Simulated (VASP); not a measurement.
# TiRu (Pm-3m) in VASP: further runs

One crystal, TiRu, is run at these levels: LDA, PBEsol; tasks: single point.

Program: VASP 6.6.1. These are calculated values, not measurements. Logs are shortened: lines on timing, memory, paths and dates and some standing lists are left out, and cuts for length are marked.

## (1) Starting point

The structure is cubic, space group Pm-3m (No. 221). Conventional cell: a = 3.067 Å, b = 3.067 Å, c = 3.067 Å, α = 90.00°, β = 90.00°, γ = 90.00°. Around Ti (site symmetry m-3m) lie 8 Ru at 2.66 Å. Ru (site symmetry m-3m) is surrounded by 8 Ti at 2.66 Å.

## (2) Single point, LDA

INCAR reads:

```
SYSTEM = TiRu
PREC = Accurate ; ENCUT = 520
EDIFF = 1E-6 ; ISMEAR = 0
SIGMA = 0.1 ; LREAL = .False.
LASPH = .True. ; NELM = 100
ALGO = Fast ; ISIF = 2
LWAVE = .False. ; LCHARG = .True.
GGA = CA ; LELF = .True.
LVHAR = .True. ; NBANDS = 20
```

KPOINTS reads:

```
Automatic mesh
0
Gamma
  9 9 9
  0 0 0
```

POSCAR reads:

```
TiRu
1.0
    3.0670000000      0.0000000000      0.0000000000
    0.0000000000      3.0670000000      0.0000000000
    0.0000000000      0.0000000000      3.0670000000
Ti Ru
1 1
Direct
    0.5000000000      0.5000000000      0.5000000000
    0.0000000000      0.0000000000      0.0000000000
```

Potentials or basis: VASP PAW LDA potentials, release 64 (Ti_sv, Ru_pv).

Started as:

```console
$ cat potpaw_LDA.64/Ti_sv/POTCAR potpaw_LDA.64/Ru_pv/POTCAR > POTCAR
$ mpirun -np 1 vasp_std > vasp.out
```

OUTCAR:

```text
SYSTEM = TiRu
   PREC = Accurate
   ENCUT = 520
   EDIFF = 1E-6
   ISMEAR = 0
   LREAL = .False.
   LASPH = .True.
   NELM = 100
   ISIF = 2
   GGA = CA

 ion  position               nearest neighbor table
   1  0.500  0.500  0.500-   2 2.66   2 2.66   2 2.66   2 2.66   2 2.66   2 2.66   2 2.66   2 2.66

   2  0.000  0.000  0.000-   1 2.66   1 2.66   1 2.66   1 2.66   1 2.66   1 2.66   1 2.66   1 2.66

  LATTYP: Found a simple cubic cell.
 ALAT       =     3.0670000000

  Lattice vectors:

 A1 = (   3.0670000000,   0.0000000000,   0.0000000000)
 A2 = (   0.0000000000,   3.0670000000,   0.0000000000)
 A3 = (   0.0000000000,   0.0000000000,   3.0670000000)

Analysis of symmetry for initial positions (statically):
=====================================================================
 Subroutine PRICEL returns:
 Original cell was already a primitive cell.

 Routine SETGRP: Setting up the symmetry group for a
 simple cubic supercell.

 Subroutine GETGRP returns: Found 48 space group operations
 (whereof 48 operations were pure point group operations)
 out of a pool of 48 trial point group operations.

The static configuration has the point symmetry O_h .

Analysis of symmetry for dynamics (positions and initial velocities):
=====================================================================
 Subroutine PRICEL returns:
 Original cell was already a primitive cell.

 Routine SETGRP: Setting up the symmetry group for a
 simple cubic supercell.

 Subroutine GETGRP returns: Found 48 space group operations
 (whereof 48 operations were pure point group operations)
 out of a pool of 48 trial point group operations.

The dynamic configuration has the point symmetry O_h .

 Subroutine INISYM returns: Found 48 space group operations
 (whereof 48 operations are pure point group operations),
 and found     1 'primitive' translations

----------------------------------------------------------------------------------------

                                     Primitive cell

  volume of cell :      28.8497

  direct lattice vectors                    reciprocal lattice vectors
     3.067000000  0.000000000  0.000000000     0.326051516  0.000000000  0.000000000
     0.000000000  3.067000000  0.000000000     0.000000000  0.326051516  0.000000000
     0.000000000  0.000000000  3.067000000     0.000000000  0.000000000  0.326051516

  length of vectors
     3.067000000  3.067000000  3.067000000     0.326051516  0.326051516  0.326051516

  position of ions in fractional coordinates (direct lattice)
     0.500000000  0.500000000  0.500000000
     0.000000000  0.000000000  0.000000000

  ion indices of the primitive-cell ions
   primitive index   ion index
                 1           1
                 2           2

----------------------------------------------------------------------------------------

 KPOINTS: Automatic mesh

Automatic generation of k-mesh.
 Grid dimensions read from file:
 generate k-points for:    9    9    9

 Generating k-lattice:

  Cartesian coordinates                     Fractional coordinates (reciprocal lattice)
     0.036227946  0.000000000  0.000000000     0.111111111  0.000000000  0.000000000
     0.000000000  0.036227946  0.000000000     0.000000000  0.111111111  0.000000000
     0.000000000  0.000000000  0.036227946     0.000000000  0.000000000  0.111111111

  Length of vectors
     0.036227946  0.036227946  0.036227946

  Shift w.r.t. Gamma in fractional coordinates (k-lattice)
     0.000000000  0.000000000  0.000000000

 Subroutine IBZKPT returns following result:
 ===========================================

 Found     35 irreducible k-points:

 Following reciprocal coordinates:
            Coordinates               Weight
  0.000000  0.000000  0.000000      1.000000
  0.111111  0.000000  0.000000      6.000000
  0.222222  0.000000  0.000000      6.000000
  0.333333  0.000000  0.000000      6.000000
  0.444444  0.000000  0.000000      6.000000
  0.111111  0.111111  0.000000     12.000000
[... 16 lines left out ...]
  0.333333  0.333333  0.111111     24.000000
  0.444444  0.333333  0.111111     48.000000
 [... further k-points ...]
   k-points           NKPTS =     35   k-points in BZ     NKDIM =     35   number of bands    NBANDS=     20
   number of dos      NEDOS =    301   number of ions     NIONS =      2
   total plane-waves  NPLWV =  13824
   dimension x,y,z NGX =    24 NGY =   24 NGZ =   24
   dimension x,y,z NGXF=    48 NGYF=   48 NGZF=   48
   ions per type =               1   1
   NGX,Y,Z   is equivalent  to a cutoff of  13.01, 13.01, 13.01 a.u.
   NGXF,Y,Z  is equivalent  to a cutoff of  26.02, 26.02, 26.02 a.u.
 SYSTEM =  TiRu
   PREC   = accura    normal or accurate (medium, high low for compatibility)
   ISTART =      0    job   : 0-new  1-cont  2-samecut
   ICHARG =      2    charge: 1-file 2-atom 10-const
   ISPIN  =      1    spin polarized calculation?
   LNONCOLLINEAR =      F non collinear calculations
   LSORBIT =      F    spin-orbit coupling
   LASPH  =      T    aspherical Exc in radial PAW
   ENCUT  =  520.0 eV  38.22 Ry    6.18 a.u.   5.70  5.70  5.70*2*pi/ulx,y,z
   NELM   =    100;   NELMIN=  2; NELMDL= -5     # of ELM steps
   EDIFF  = 0.1E-05   stopping-criterion for ELM
   LREAL  =      F    real-space projection
   EDIFFG = 0.1E-04   stopping-criterion for IOM
   NSW    =      0    number of steps for IOM
   IBRION =     -1    ionic relax: 0-MD 1-quasi-New 2-CG
   NFREE  =      0    steps in history (QN), initial steepest desc. (CG)
   ISIF   =      2    stress and relaxation
   ISYM   =      2    0-nonsym 1-usesym 2-fastsym
   POTIM  = 0.5000    time-step for ionic-motion
   TEBEG  =    0.0;   TEEND  =   0.0 temperature during run
   PSTRESS=    0.0 pullay stress
   NELECT =      26.0000    total number of electrons
   NUPDOWN=      -1.0000    fix difference up-down
   EMIN   =  10.00;   EMAX   =-10.00  energy-range for DOS
   EFERMI =   0.00;   METHOD = LEGACY
   ISMEAR =     0;   SIGMA  =   0.10  broadening in eV -4-tet -1-fermi 0-gaus
   EFERMI_NEDOS =   21; number of points for ismear=-14 and -15
   IALGO  =     68    algorithm
   IMIX   =      4    mixing-type and parameters
     AMIX     =   0.40;   BMIX     =  1.00
     AMIX_MAG =   1.60;   BMIX_MAG =  1.00
  volume/ion in A,a.u.               =      14.42        97.34
  Fermi-wavevector in a.u.,A,eV,Ry     =   1.581317  2.988255 34.022215  2.500562
  Thomas-Fermi vector in A             =   2.681411
   LORBIT       =      0    0 simple, 1 ext, 2 COOP (PROOUT), +10 PAW based schemes
   GGA     = CA    functional components
   LHFCALC =     F    Hartree Fock is set to
   AEXX    =    0.0000 exact exchange contribution
   IVDW    =     0    specifies the selected vdW correction
   LEPSILON=     F    determine dielectric tensor
   LRPA    =     F    only Hartree local field effects (RPA)
 non-spin polarized calculation
 RMM-DIIS sequential band-by-band and
 Gauss-broadening in eV      SIGMA  =   0.10
  energy-cutoff  :      520.00
  volume of cell :       28.85
 maximum number of plane-waves:       792
 NGX is ok and might be reduce to    24
   NGX = 11   NGY = 11   NGZ = 11

 number of electron      26.0000015 magnetization

 Free energy of the ion-electron system (eV)
  ---------------------------------------------------
  ext. energy  EPLUGINS =         0.00000000
  ---------------------------------------------------
  free energy    TOTEN  =       -20.73260081 eV

  energy without entropy =      -20.73130328  energy(sigma->0) =      -20.73195204

 E-fermi :  10.9665     XC(G=0): -13.3717

 val. band max:       10.8774796095   @ k =   0.4444   0.4444   0.0000
 cond. band min:      11.0699699808   @ k =   0.4444   0.1111   0.1111
 fundamental gap:      0.1924903713
 Fermi energy:        10.9664926916

 k-point     1 :       0.0000    0.0000    0.0000
  band No.  band energies     occupation
      1     -45.4580      2.00000
      2     -31.4131      2.00000
      3     -31.4131      2.00000
      4     -31.4131      2.00000
      5     -21.9561      2.00000
      6     -21.9561      2.00000
[... 12 lines left out ...]
     19      20.3976      0.00000
     20      20.3977      0.00000

 k-point     2 :       0.1111    0.0000    0.0000
  band No.  band energies     occupation
      1     -45.4558      2.00000
      2     -31.4293      2.00000
      3     -31.4107      2.00000
      4     -31.4107      2.00000
      5     -21.9870      2.00000
      6     -21.9566      2.00000
[... 12 lines left out ...]
     19      19.5121      0.00000
     20      21.1219      0.00000

 k-point     3 :       0.2222    0.0000    0.0000
  band No.  band energies     occupation
      1     -45.4502      2.00000
      2     -31.4699      2.00000
      3     -31.4044      2.00000
      4     -31.4044      2.00000
      5     -22.0645      2.00000
      6     -21.9576      2.00000
[... 12 lines left out ...]
     19      17.6482      0.00000
     20      22.8409      0.00000

 k-point     4 :       0.3333    0.0000    0.0000
  band No.  band energies     occupation
      1     -45.4438      2.00000
      2     -31.5157      2.00000
      3     -31.3974      2.00000
      4     -31.3974      2.00000
      5     -22.1515      2.00000
      6     -21.9588      2.00000
[... 12 lines left out ...]
     19      15.8095      0.00000
     20      21.4898      0.00000

 k-point     5 :       0.4444    0.0000    0.0000
  band No.  band energies     occupation
      1     -45.4396      2.00000
      2     -31.5454      2.00000
      3     -31.3928      2.00000
      4     -31.3928      2.00000
      5     -22.2078      2.00000
      6     -21.9596      2.00000
[... 12 lines left out ...]
     19      14.7381      0.00000
     20      21.4863      0.00000

 k-point     6 :       0.1111    0.1111    0.0000
  band No.  band energies     occupation
      1     -45.4535      2.00000
      2     -31.4305      2.00000
      3     -31.4240      2.00000
      4     -31.4083      2.00000
      5     -21.9939      2.00000
      6     -21.9787      2.00000
[... 12 lines left out ...]
     19      19.8685      0.00000
     20      20.4872      0.00000

 k-point     7 :       0.2222    0.1111    0.0000
  band No.  band energies     occupation
      1     -45.4476      2.00000
      2     -31.4695      2.00000
      3     -31.4217      2.00000
      4     -31.4023      2.00000
      5     -22.0628      2.00000
      6     -21.9829      2.00000
[... 12 lines left out ...]
     19      18.1176      0.00000
     20      21.8240      0.00000
[... 277 lines left out ...]
 k-point    20 :       0.2222    0.2222    0.1111
  band No.  band energies     occupation
      1     -45.4383      2.00000
      2     -31.4716      2.00000
      3     -31.4593      2.00000
      4     -31.4151      2.00000
      5     -22.0647      2.00000
      6     -22.0361      2.00000
[... 12 lines left out ...]
     19      19.0058      0.00000
     20      20.7582      0.00000

 k-point    21 :       0.3333    0.2222    0.1111
  band No.  band energies     occupation
      1     -45.4308      2.00000
      2     -31.5168      2.00000
      3     -31.4619      2.00000
      4     -31.4096      2.00000
      5     -22.1274      2.00000
      6     -22.0400      2.00000
[... 12 lines left out ...]
     19      17.2499      0.00000
     20      21.7057      0.00000

 k-point    22 :       0.4444    0.2222    0.1111
  band No.  band energies     occupation
      1     -45.4258      2.00000
      2     -31.5493      2.00000
      3     -31.4606      2.00000
      4     -31.4058      2.00000
      5     -22.1744      2.00000
      6     -22.0366      2.00000
[... 12 lines left out ...]
     19      15.4855      0.00000
     20      21.4877      0.00000

 k-point    23 :       0.3333    0.3333    0.1111
  band No.  band energies     occupation
      1     -45.4225      2.00000
      2     -31.5212      2.00000
      3     -31.5116      2.00000
      4     -31.4040      2.00000
      5     -22.1208      2.00000
      6     -22.0990      2.00000
[... 12 lines left out ...]
     19      17.0402      0.00000
     20      20.8430      0.00000

 k-point    24 :       0.4444    0.3333    0.1111
  band No.  band energies     occupation
      1     -45.4171      2.00000
      2     -31.5515      2.00000
      3     -31.5165      2.00000
      4     -31.4003      2.00000
      5     -22.1543      2.00000
      6     -22.0997      2.00000
[... 12 lines left out ...]
     19      15.8165      0.00000
     20      21.3695      0.00000

 [... further k-points ...]
[... 5 lines left out ...]
  --------------------------------------------------------------------------------------
  -------------------------------------------------------------------------------------
  Total       -1.7355715     -1.7355715     -1.7355715      0.0000000      0.0000000     -0.0000000
  in kB      -96.3855128    -96.3855128    -96.3855128      0.0000000      0.0000000     -0.0000000
  external PRESSURE =     -96.3855128 kB  Pullay stress =       0.0000000 kB

 VOLUME and BASIS-vectors are now :
 -----------------------------------------------------------------------------
  energy-cutoff  :      520.00
  volume of cell :       28.85
      direct lattice vectors                 reciprocal lattice vectors
     3.067000000  0.000000000  0.000000000     0.326051516  0.000000000  0.000000000
     0.000000000  3.067000000  0.000000000     0.000000000  0.326051516  0.000000000
     0.000000000  0.000000000  3.067000000     0.000000000  0.000000000  0.326051516

 POSITION                                       TOTAL-FORCE (eV/Angst)
 -----------------------------------------------------------------------------------
      1.53350      1.53350      1.53350         0.000000      0.000000      0.000000
      0.00000      0.00000      0.00000         0.000000      0.000000      0.000000
 -----------------------------------------------------------------------------------
    total drift:                                0.000000      0.000000     -0.000000

  FREE ENERGIE OF THE ION-ELECTRON SYSTEM (eV)
  ---------------------------------------------------
  free  energy   TOTEN  =       -20.7326008058 eV

  energy  without entropy=      -20.7313032774  energy(sigma->0) =      -20.73195204
```

It took 13 s on 1 thread of Intel Xeon 6975P-C (Granite Rapids), shared host; peak memory 0.13 GiB.

What came out:

```yaml
Free_energy: -20.7326 eV
Pressure: -9.6 GPa
Band_gap_on_the_k_mesh: none (metal or under the smearing width)
```

(Continued in part 2 of 2.)
